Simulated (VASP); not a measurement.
Here is a VASP 6.6.1 calculation.

File INCAR:

```
  ALGO = Fast
  EDIFF = 1E-7
  ENCUT = 520
  GGA = PS
  ISIF = 2
  ISMEAR = 0
  ISPIN = 2
  LASPH = True
  LCHARG = False
  LMAXMIX = 4
  LORBIT = 11
  LREAL = False
  LWAVE = False
  MAGMOM = 0.5 0.5
  NBANDS = 20
  NELM = 150
  PREC = Accurate
  SIGMA = 0.05
```

KPOINTS

```
k-points
0
Gamma
  1 1 13
```

Contents of POSCAR:

```
AgBr
1.0
    9.0000000000      0.0000000000      0.0000000000
    0.0000000000      9.3000000000      0.0000000000
    0.0000000000      0.0000000000      5.1078325593
Ag Br
1 1
Direct
    0.5000000000      0.5000000000      0.0000000000
    0.5000000000      0.5000000000      0.5000000000
```

Potentials or basis: VASP PAW PBE potentials, release 64 (Ag, Br).

Command:

```console
$ cat potpaw_PBE.64/Ag/POTCAR potpaw_PBE.64/Br/POTCAR > POTCAR
$ mpirun -np 1 vasp_std > vasp.out
```

(1) Estimate the band gap on the k mesh.

(2) What does it give for the net moment?

## Answers

(1) 2.30 eV, indirect (least direct gap 3.13 eV).

(2) 0.00 μB per cell.

Time and hardware: the PBEsol single point behind this (2 atoms in its input) took 7.3 min of wall time on one MPI rank of Intel Xeon Platinum 8375C (Ice Lake). The host was shared with other jobs, which can slow a run.
